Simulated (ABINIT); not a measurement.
Input of an ABINIT 10.8.3 (patched build) run:

File run.abi:

```
# Datasets: one volume each
ndtset 7
getwfk -1
scalecart1 3*0.9795861087
scalecart2 3*0.9864848297
scalecart3 3*0.9932883884
scalecart4 3*1.0000000000
scalecart5 3*1.0066227096
scalecart6 3*1.0131594038
scalecart7 3*1.0196128224

# Pseudopotentials
pp_dirpath "./"
pseudos "Sb.hgh, Y.hgh"

# Structure
acell 3*1.0
rprim
     0.0000000000     5.8487023557     5.8487023557
     5.8487023557     0.0000000000     5.8487023557
     5.8487023557     5.8487023557     0.0000000000
ntypat 2
znucl 51 39
natom 2
typat 1 2
xred
     0.0000000000     0.0000000000     0.0000000000
     0.5000000000     0.5000000000     0.5000000000

# Plane-wave basis
ecut 435.382180 eV

# k points
kptopt 1
ngkpt 8 8 8
nshiftk 1
shiftk 0.0 0.0 0.0

# Exchange and correlation
ixc 7

# Bands and occupations
nband 8
occopt 3
tsmear 0.00183747

# SCF cycle
nstep 100
tolvrs 1.0e-10

# Output
iomode 3
prtwf 1
prtden 0
prteig 0
prtebands 0
enunit 2
```

Potentials or basis: HGH LDA.

The run is started by

```console
$ abinit run.abi > log 2>&1
```

What does it give for the bulk modulus?

64 GPa (rough).

Predict the equilibrium volume.

26.84 Å³/atom (rough: see the caveat).

Energy against volume, from the lowest point:
```tsv
volume (Å³/atom)	energy (meV/atom)
27.868	0.00
28.461	10.36
29.054	24.64
29.647	42.45
30.240	63.46
30.833	87.33
31.426	113.78
```

Caveat: pressures at fixed basis lie under the slope of the energies; the minimum lies near or beyond the end of the volumes run; HGH potentials are hard and often keep d shells in the core, so these values are rough. Spin-orbit coupling is left out, which matters for the levels of Sb.

Run time: the LDA equation of state behind this (2 atoms in its input) took 43 s on one thread of Arm Neoverse V1. The host was shared with other jobs.
